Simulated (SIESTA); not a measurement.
Crystal: ZrO2.

```
Zr O
1.0
     5.14870    0.00000    0.00000
     0.00000    5.20230    0.00000
    -0.84776    0.00000    5.25516
Zr O
4 8
Direct
  0.27620 0.46030 0.70900
  0.72380 0.96030 0.79100
  0.72380 0.53970 0.29100
  0.27620 0.03970 0.20900
  0.06940 0.16850 0.84630
  0.93060 0.66850 0.65370
  0.93060 0.83150 0.15370
  0.06940 0.33150 0.34630
  0.44900 0.74410 0.97920
  0.55100 0.24410 0.52080
  0.55100 0.25590 0.02080
  0.44900 0.75590 0.47920
```

Base run:

| Property | Result |
| --- | --- |
| Program | SIESTA 5.4.2 |
| Functional | RPBE |
| Potentials or basis | PseudoDojo 0.4 standard (PBE files) |
| Basis | DZP (energy shift 0.003 Ry; two zetas on semicore shells) |
| Grid cutoff | 800 Ry |
| Energy shift | 0.003 Ry |
| k mesh | 4 × 4 × 4 |
| Occupations | fermi-dirac, width 0.05 eV |
| Spin | no spin polarisation |

Its results: band gap on the k mesh 3.51 eV, indirect (least direct gap 3.59 eV); pressure 14.1 GPa; largest force 0.352 eV/Å.

Question: After a change of settings the same cell gave: band gap on the k mesh 3.46 eV, indirect (least direct gap 3.54 eV); pressure 10.5 GPa; largest force 0.350 eV/Å. Which change was it?
A. functional from RPBE to PBE
B. functional from RPBE to revPBE
C. functional from RPBE to WC; potentials or basis from PseudoDojo 0.4 standard (PBE files) to PseudoDojo 0.4 standard (PBEsol files)
D. functional from RPBE to LDA; potentials or basis from PseudoDojo 0.4 standard (PBE files) to PseudoDojo 0.4 standard (LDA files)

Answer: A.

PBE binds more tightly than RPBE, so the same cell stands under less pressure.

Caveats: the basis of atomic orbitals isn't converged, which shifts pressures, moduli and gaps; the potentials were made for another functional, which shifts forces and pressure (some runs).

Timing: 9 timed runs behind this (inputs of 12 atoms) took 2.8 to 3.5 min of wall time each (median 3.2 min), on one thread of Intel Xeon 6975P-C (Granite Rapids). Among them: WC single point, 2.8 min; LDA single point, 2.9 min; PBEsol single point, 3 min; RPBE single point, 3.2 min; revPBE single point, 3.4 min; PBE single point, 3.5 min. The times give a sense of scale, and aren't a controlled comparison. The hosts were shared with other jobs.
